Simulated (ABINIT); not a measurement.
# TaC (Fm-3m) in ABINIT: notebook

The runs below take TaC through projected density of states, with PBE+U.

All numbers are computed with ABINIT 10.8.3 (patched build); they aren't measurements. Logs are shortened: lines on timing, memory, paths and dates and some standing lists are left out, and cuts for length are marked. The log counts tension as positive stress, the text compression.

**1. The structure**

It takes space group Fm-3m (No. 225, cubic). Conventional cell: a = 4.446 Å, b = 4.446 Å, c = 4.446 Å, α = 90.00°, β = 90.00°, γ = 90.00°. Ta (site symmetry m-3m) has 6 C at 2.22 Å as nearest neighbours. Around C (site symmetry m-3m) lie 6 Ta at 2.22 Å.

**2. Projected density of states, PBE+U**

File run.abi:

```
# Datasets: ground state, then fixed potential
ndtset 2

# Pseudopotentials
pp_dirpath "./"
pseudos "Ta.GGA_PBE-JTH.xml, C.GGA_PBE-JTH.xml"

# Structure
acell 3*1.0 Angstrom
rprim
     0.0000000000     2.2230000000     2.2230000000
     2.2230000000     0.0000000000     2.2230000000
     2.2230000000     2.2230000000     0.0000000000
ntypat 2
znucl 73 6
natom 2
typat 1 2
xcart
     0.0000000000     0.0000000000     0.0000000000
     2.2230000000     2.2230000000     2.2230000000 Angstrom

# Plane-wave basis
ecut 517.016339 eV
pawecutdg 38.0
pawxcdev 0

# Exchange and correlation
ixc 11

# Bands and occupations
occopt 3
tsmear 0.00183747

# DFT+U
usepawu 1
lpawu 2 -1
upawu 0.0 0.0 eV
jpawu 0.0 0.0 eV

# SCF cycle
nstep 100

# Output
iomode 3
prtwf 0
prteig 0
prtebands 0
enunit 2
prtden1 1
prtvha1 1
prtvclmb1 1
prtpot1 1

# Dataset 1
kptopt1 1
ngkpt1 10 10 10
nshiftk1 1
shiftk1 0.0 0.0 0.0
nband1 13
tolvrs1 1.0e-9

# Dataset 2: density of states
iscf2 -3
getden2 1
nband2 17
nbdbuf2 4
tolwfr2 1.0e-10
kptopt2 1
ngkpt2 14 14 14
nshiftk2 1
shiftk2 0.0 0.0 0.0
prtdos2 3
dosdeltae2 0.02 eV
natsph 2
iatsph 1 2
```

Potentials or basis: JTH PAW PBE v2.0.

Launch:

```sh
$ abinit run.abi > log 2>&1
```

run.abo:

```text
.Version 10.8.3 of ABINIT
 DATASET    1 : space group Fm -3 m (#225); Bravais cF (face-center cubic)
================================================================================
 Values of the parameters that define the memory need for DATASET  1.
     intxc =       0    ionmov =       0      iscf =      17    lmnmax =      18
     lnmax =       6     mgfft =      24  mpssoang =       3    mqgrid =    3001
     natom =       2  nloc_mem =       2    nspden =       1   nspinor =       1
    nsppol =       1      nsym =      48    n1xccc =       1    ntypat =       2
    occopt =       3   xclevel =       2
       mpw =         600          nfft =       13824          nkpt =          47
 PAW method is used; the additional fine FFT grid is defined by:
   mgfftf=        36    nfftf =     46656
================================================================================
================================================================================

 DATASET    2 : space group Fm -3 m (#225); Bravais cF (face-center cubic)
================================================================================
 Values of the parameters that define the memory need for DATASET  2.
     intxc =       0    ionmov =       0      iscf =      -3    lmnmax =      18
     lnmax =       6     mgfft =      24  mpssoang =       3    mqgrid =    3001
     natom =       2  nloc_mem =       2    nspden =       1   nspinor =       1
    nsppol =       1      nsym =      48    n1xccc =       1    ntypat =       2
    occopt =       3   xclevel =       2
       mpw =         598          nfft =       13824          nkpt =         104
 PAW method is used; the additional fine FFT grid is defined by:
   mgfftf=        36    nfftf =     46656
================================================================================
================================================================================

--------------------------------------------------------------------------------
------------- Echo of variables that govern the present computation ------------
--------------------------------------------------------------------------------
 -outvars: echo values of preprocessed input variables --------
            acell      1.8897261259E+00  1.8897261259E+00  1.8897261259E+00 Bohr
              amu      1.80947900E+02  1.20110000E+01
        dosdeltae1     0.00000000E+00 Hartree
        dosdeltae2     7.34986444E-04 Hartree
             ecut      1.90000000E+01 Hartree
           enunit           2
           getden1          0
           getden2          1
           iatsph2       1    2
             iscf1         17
             iscf2         -3
                       outvar_i_n : Printing only first  50 k-points.
              ixc          11
           jdtset        1    2
                       outvar_i_n : Printing only first  50 k-points.
         kptrlatt1      10    0    0      0   10    0      0    0   10
         kptrlatt2      14    0    0      0   14    0      0    0   14
          kptrlen1     5.94091485E+01
          kptrlen2     8.31728079E+01
[... 384 lines left out ...]

 ----iterations are completed or convergence reached----

 Mean square residual over all n,k,spin=   47.741E-12; max=  99.940E-12
 reduced coordinates (array xred) for    2 atoms
       0.000000000000      0.000000000000      0.000000000000
       0.500000000000      0.500000000000      0.500000000000

 cartesian coordinates (angstrom) at end:
    1      0.00000000000000     0.00000000000000     0.00000000000000
    2      2.22300000000000     2.22300000000000     2.22300000000000
 length scales=  1.889726125908  1.889726125908  1.889726125908 bohr
              =  1.000000000000  1.000000000000  1.000000000000 angstroms
 Eigenvalues (hartree) for nkpt= 104  k points:
 kpt#   1, nband= 17, wtk=  0.00036, kpt=  0.0000  0.0000  0.0000 (reduced coord)
  -2.34561   -1.10465   -1.10465   -1.10465   -0.36252    0.13407    0.13407    0.13407
   0.16515    0.16515    0.16515    0.20808    0.20808    0.42708    0.55150    1.06641
   1.06642
      occupation numbers for kpt#   1
   2.00000    2.00000    2.00000    2.00000    2.00000    2.00000    2.00000    2.00000
   1.99998    1.99998    1.99998    0.00001    0.00001    0.00000    0.00000    0.00000
   0.00000
 prteigrs : prtvol=0 or 1, do not print more k-points.

 Eigenvalues (   eV  ) for nkpt= 104  k points:
 kpt#   1, nband= 17, wtk=  0.00036, kpt=  0.0000  0.0000  0.0000 (reduced coord)
 -63.82733  -30.05917  -30.05917  -30.05917   -9.86464    3.64815    3.64815    3.64815
   4.49391    4.49391    4.49391    5.66209    5.66209   11.62155   15.00712   29.01854
  29.01875
 prteigrs : prtvol=0 or 1, do not print more k-points.

--- !EnergyTerms
iteration_state     : {dtset: 2, }
comment             : Components of total free energy in Hartree
kinetic             :  9.31127679506262E+00
hartree             :  7.65282619196248E+00
xc                  : -1.03574181532167E+01
Ewald energy        : -5.72222969896770E+01
psp_core            :  9.31978355511556E+00
local_psp           : -8.08543912815226E+00
PAW spherical_terms : -1.53804340387169E+01
internal            : -6.47617017676222E+01
'-kT*entropy'       : -2.54704510120410E-04
total_energy        : -6.47619564721323E+01
total_energy_eV     : -1.76226261160860E+03
...

--- !EnergyTermsDC
iteration_state     : {dtset: 2, }
comment             : '"Double-counting" decomposition of free energy'
band_energy         : -1.17733067278359E+01
Ewald energy        : -5.72222969896770E+01
psp_core            :  9.31978355511556E+00
xc_dc               : -1.17105169834178E+01
PAW spherical_terms :  6.62556363608994E+00
internal            : -6.47607735097251E+01
'-kT*entropy'       : -2.54704510120410E-04
total_energy_dc     : -6.47610282142352E+01
total_energy_dc_eV  : -1.76223735242443E+03
...

--- !EnergyTermsWithPAWCore
iteration_state     : {dtset: 2, }
comment             : 'Components of total free energy, including PAW core contributions'
Total energy        : -1.56430643743773E+04
Total energy DC     : -1.56430634461194E+04
Total energy (eV)   : -4.25669466761926E+05
Total energy DC (eV): -4.25669441502742E+05
...

== END DATASET(S) ==============================================================
================================================================================

 -outvars: echo values of variables after computation  --------
            acell      1.8897261259E+00  1.8897261259E+00  1.8897261259E+00 Bohr
           etotal1    -6.4761506355E+01
           etotal2    -6.4761506355E+01
            fcart1    -0.0000000000E+00 -0.0000000000E+00 -0.0000000000E+00
                      -0.0000000000E+00 -0.0000000000E+00 -0.0000000000E+00
            rprim      0.0000000000E+00  2.2230000000E+00  2.2230000000E+00
                       2.2230000000E+00  0.0000000000E+00  2.2230000000E+00
                       2.2230000000E+00  2.2230000000E+00  0.0000000000E+00
           strten1    -2.2444389375E-04 -2.2444389375E-04 -2.2444389375E-04
                       0.0000000000E+00  0.0000000000E+00  0.0000000000E+00
           xangst      0.0000000000E+00  0.0000000000E+00  0.0000000000E+00
                       2.2230000000E+00  2.2230000000E+00  2.2230000000E+00
             xred      0.0000000000E+00  0.0000000000E+00  0.0000000000E+00
                       5.0000000000E-01  5.0000000000E-01  5.0000000000E-01
 Calculation completed.
```

It took 58 s on 1 thread of Arm Neoverse V2, shared host; peak memory 0.12 GiB.

Results:

- Free energy: -1762.2504 eV
- Pressure: 6.6 GPa
- Band gap on the k mesh: none (metal or under the smearing width)
- Valence electrons inside the program's atomic spheres: Ta 10.71; C 2.50

States per cell in windows of 1 eV (zero at the Fermi level; states under -8 eV left out):
```csv
from (eV),total,Ta1 d,C2 p,Ta1 p,Ta1 s,C2 s,Ta1 f
-8.0,0.45,0.08,0.09,0.01,0.05,0.01,0.00
-7.0,0.81,0.16,0.17,0.03,0.06,0.02,0.01
-6.0,0.95,0.25,0.23,0.04,0.02,0.01,0.00
-5.0,2.64,0.79,0.62,0.13,0.01,0.01,0.02
-4.0,0.73,0.23,0.19,0.02,0.00,0.00,0.01
-3.0,0.31,0.08,0.09,0.01,0.00,0.00,0.01
-2.0,0.37,0.12,0.09,0.01,0.00,0.00,0.01
-1.0,0.56,0.26,0.09,0.01,0.01,0.00,0.01
0.0,0.71,0.38,0.09,0.01,0.01,0.01,0.02
1.0,0.89,0.53,0.09,0.00,0.01,0.01,0.02
2.0,1.49,1.00,0.13,0.01,0.01,0.01,0.02
3.0,1.70,1.15,0.18,0.01,0.04,0.01,0.02
4.0,1.07,0.74,0.11,0.01,0.02,0.02,0.01
5.0,0.64,0.34,0.08,0.02,0.04,0.03,0.01
6.0,0.77,0.35,0.08,0.03,0.03,0.06,0.02
7.0,1.12,0.49,0.09,0.04,0.05,0.13,0.02
```

Eigenvalues of the final occupation matrices:
| site | spin | trace | eigenvalues |
| --- | --- | --- | --- |
| atom 1 | 1 | 1.07 | 0.20 0.20 0.20 0.24 0.24 |

Caveat: U without spin polarisation on a metal has little footing; the U is typed as a test and isn't derived for this compound. The run has no spin-orbit coupling, so splittings on Ta are missing.

[end of part 1 of 2]
